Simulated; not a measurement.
## CsPbF3 (Pm-3m) under strain

A 5-atom cell of CsPbF3 started from a crystallographic database, relaxed with r2SCAN. The symmetry is Pm-3m (No. 221, cubic); conventional cell a = 4.834 Å, 22.60 Å³ an atom. Around Cs lie 12 F at 3.42 Å; around Pb lie 6 F at 2.42 Å; around F lie 2 Pb at 2.42 Å and 4 Cs at 3.42 Å.

The axes x, y and z are those of this cell:
```xyz
5
Lattice="4.8343 0.0000 0.0000 0.0000 4.8343 0.0000 0.0000 0.0000 4.8343" Properties=species:S:1:pos:R:3 pbc="T T T"
Cs    2.4172    2.4172    2.4172
Pb    0.0000    0.0000    0.0000
F     2.4172    0.0000    0.0000
F     0.0000    2.4172    0.0000
F     0.0000    0.0000    2.4172
```

Unstrained: The PBE gap is direct at R: 2.786 eV. With r2SCAN the gap is 3.187 eV and direct, at R. The HSE06 gap is direct at R: 3.818 eV. Meshes: PBE 6×6×6, r2SCAN 6×6×6, HSE06 4×4×4. Strains are changes of length per length, and xy shears are angles. After each strain the atoms were relaxed again with r2SCAN in this cell and within any symmetry left, so distortions that break it or need a larger cell weren't tested; points keep the names that they have in the unstrained zone. No spin polarisation and no zero-point or thermal motion.

Changes of the least gap in eV (an overlap counts as a negative gap):

| strain | volume change (%) | space group | PBE | r2SCAN | HSE06 | energy rise, r2SCAN (meV/atom) |
| --- | --- | --- | --- | --- | --- | --- |
| uniaxial +2.95 % along y | +2.9 | P4/mmm | +0.019 | +0.023 | +0.040 | 5.3 |
| xy shear, engineering strain (angle) -2.68 % | 0.0 | Cmmm | -0.081 | -0.087 | -0.086 | 0.5 |
| isotropic +1.64 % on every length | +5.0 | Pm-3m | +0.194 | +0.208 | +0.232 | 7.5 |

Uniaxial +2.95 % along y, other directions held. HSE06: the gap goes from 3.818 to 3.858 eV (+0.040 eV). Stress change with r2SCAN, compression positive: xx -0.58, yy -2.36, zz -0.58 GPa.

Xy shear, engineering strain (angle) -2.68 %. HSE06: the gap goes from 3.818 to 3.732 eV (-0.086 eV). Stress change with r2SCAN, compression positive: xx 0.00, yy 0.00, zz +0.01, xy +0.28 GPa.

Isotropic +1.64 % on every length. HSE06: the gap goes from 3.818 to 4.050 eV (+0.232 eV). Stress change with r2SCAN, compression positive: xx -1.98, yy -1.98, zz -1.98 GPa. For HSE06, dE_g/d ln V = 4.8 eV over this step.

Spin-orbit coupling is left out; in compounds of Pb, Bi, Tl or Hg it can lower a gap by up to about 1 eV, split its edges or invert the bands.

The meshes of the hybrids are coarse, so their gaps aren't converged to the digits shown.

Wall time of the runs with 5 atoms in the input: PBE single point (4 runs), 1.4 to 3 s each; r2SCAN single point (4 runs), 3.3 to 7.1 s each; HSE06 single point (4 runs), 39 to 51 s each. They ran on 4 threads of Arm Neoverse V1. Launch command: `dft run input.yaml --threads 4 --pin off --max-ram 4608MiB --backend cpu --events-out ev --progress --plain --runs-dir out`. This isn't a like-for-like benchmark. The hosts were shared with other jobs. The program was a development build.
